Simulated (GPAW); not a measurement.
Input of a GPAW 26.7.0 run:

Contents of run.py:

```python
from ase import Atoms
from ase.dft.bandgap import bandgap
from ase.io import write
from ase.units import GPa
from gpaw import GPAW, PW

atoms = Atoms(['Pt', 'Rh'],
              cell=[[1.370260657, 0.7911203592, 4.4762400203],
                    [-1.370260657, 0.7911203592, 4.4762400203],
                    [0.0, -1.5822407183, 4.4762400203]],
              scaled_positions=[[0.0, 0.0, 0.0],
                                [0.5, 0.5, 0.5]],
              pbc=True)

calc = GPAW(mode=PW(450),
            xc='PBE',
            kpts={'size': (9, 9, 9), 'gamma': True},
            occupations={'name': 'fermi-dirac', 'width': 0.05},
            nbands=29,
            maxiter=120,
            txt='gpaw.txt')
atoms.calc = calc
energy = atoms.get_potential_energy()
forces = atoms.get_forces()
stress = atoms.get_stress()
calc.write('gs.gpw')
write('result.traj', atoms)
print(f'Energy: {energy:.6f} eV')
print('Forces (eV/A):')
print(forces.round(4))
print('Stress (GPa):', (stress / GPa).round(3))
print('Fermi level:', round(calc.get_fermi_level(), 4), 'eV')
print(f'Gap: {bandgap(calc)[0]:.4f} eV, direct: {bandgap(calc, direct=True)[0]:.4f} eV')
```

Potentials or basis: GPAW PAW data sets (gpaw-data 1.2.1), pw.

Launch:

```sh
$ OMP_NUM_THREADS=1 python run.py
```

Task: What does it give for the band gap on the k mesh?

Result: None (metal or under the smearing width).

Task: Estimate the pressure.

Result: 5.3 GPa.

Stress tensor (GPa, compression positive):
```
5.92 0.00 0.00
0.00 5.92 0.00
0.00 0.00 3.95
```

Caveat: the cutoff is short for stress and forces, so pressures can be off by a GPa or more; the program warned that so skewed a cell can give wrong results. Spin-orbit coupling is left out, which matters for the levels of Pt.

A run of the PBE single point behind this (2 atoms in its input) needed 78 s of wall time on one thread of Arm Neoverse V1. The host was shared with other jobs, which can slow a run.
